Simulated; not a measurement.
Point defect: F interstitial in ZnO

Level of theory: DFT PBE, scalar-relativistic, plane waves, PAW. Settings: 420 eV cutoff, 2×2×2 k-mesh, shifted by half a step, Gaussian smearing of 0.01 eV, collinear spin in charge 0 alone.

Host crystal, relaxed:

```cif
data_structure
_symmetry_space_group_name_H-M 'P 1'
_symmetry_Int_Tables_number 1
_cell_length_a 3.2794
_cell_length_b 3.2794
_cell_length_c 5.2932
_cell_angle_alpha 90.000
_cell_angle_beta 90.000
_cell_angle_gamma 120.000
_cell_volume 49.30
loop_
_atom_site_label
_atom_site_type_symbol
_atom_site_fract_x
_atom_site_fract_y
_atom_site_fract_z
_atom_site_occupancy
Zn1 Zn 0.66667 0.33333 0.50060 1
Zn2 Zn 0.33333 0.66667 0.00060 1
O1 O 0.66667 0.33333 0.87971 1
O2 O 0.33333 0.66667 0.37971 1
```

Supercell of 48 atoms, rows in host cell vectors: 0 2 1; -2 -2 1; 2 0 1. Atoms relax at the host's cell, keeping the symmetry that the supercell leaves at the site. The cell is small, so energies carry finite-size errors of tenths of an eV. The host's Kohn–Sham gap is 0.74 eV.

Starting moments were lost in some runs.

Defect: F interstitial at (0.000, 0.000, 0.458) of the host cell, charge -1.

(1) Give the relaxed supercell.

Results:

(1)
```xyz
49
Lattice="-3.2794 5.6801 5.2932 -3.2794 -5.6801 5.2932 6.5588 0.0000 5.2932" Properties=species:S:1:pos:R:3 pbc="T T T"
Zn   -0.0146   -1.9143    7.9015
Zn   -1.6506    0.9698    7.9015
Zn    1.6360   -4.7626    7.9194
Zn    3.2501   -1.8967    7.8889
Zn   -3.2676   -1.8663    7.8889
Zn    1.6202    0.9216    2.6658
Zn    1.6652    0.9445    7.9015
Zn   -4.9425    0.9644    7.9194
Zn    0.0175    3.7630    7.8889
Zn   -1.6083    0.9423    2.6658
Zn    3.3065    3.7981    7.9194
Zn   -0.0119   -1.8640    2.6658
Zn   -1.5986   -0.9138    5.2541
Zn   -3.3679    1.9632    5.3254
Zn   -0.0162   -3.8983    5.3254
Zn    1.5907   -0.9276    5.2541
Zn    1.6728   -0.9134   10.5426
Zn   -3.2397   -3.7564    5.2476
Zn    0.0080    1.8413    5.2541
Zn   -0.0454    1.9053   10.5426
Zn   -1.6333    4.6839    5.2476
Zn    3.3841    1.9351    5.3254
Zn   -1.6274   -0.9920   10.5426
Zn    4.8730   -0.9274    5.2476
O     0.0443   -1.8762    9.9192
O    -1.6469    0.8998    9.9192
O     1.6879   -4.7184    9.9079
O     3.3019   -1.8596    9.8933
O    -3.2614   -1.9297    9.8933
O     1.7789    1.0158    4.7744
O     1.6027    0.9764    9.9192
O    -4.9302    0.8975    9.9079
O    -0.0405    3.7893    9.8933
O    -1.7692    1.0326    4.7744
O     3.2424    3.8210    9.9079
O    -0.0097   -2.0485    4.7744
O    -1.6262   -0.9201    7.2830
O    -3.3104    1.9286    7.3337
O    -0.0150   -3.8312    7.3337
O     1.6099   -0.9482    7.2830
O     1.6437   -0.9155   12.5516
O    -3.2661   -3.6930    7.2027
O     0.0163    1.8683    7.2830
O    -0.0290    1.8813   12.5516
O    -1.5652    4.6751    7.2027
O     3.3254    1.9026    7.3337
O    -1.6147   -0.9658   12.5516
O     4.8313   -0.9821    7.2027
F     0.0000    0.0000    3.5007
```
Around the defect: 3 Zn at 2.04 Å, 3 O at 2.41 Å. The run ended with a moment of 0.00 μB (no spin polarisation).

Wall-clock times, where recorded: PBE single point (48 atoms), 22 s; PBE relaxation (2 runs, 49 atoms), 77 s to 7.9 min each. They ran on 4 threads of Arm Neoverse V1. Launch command: `dft run input.yaml --threads 4 --pin off --max-ram 6144MiB --backend cpu --events-out ev --progress --plain --runs-dir out`. This isn't a like-for-like benchmark. The machines were shared, so the times are rough. The program was a development build.
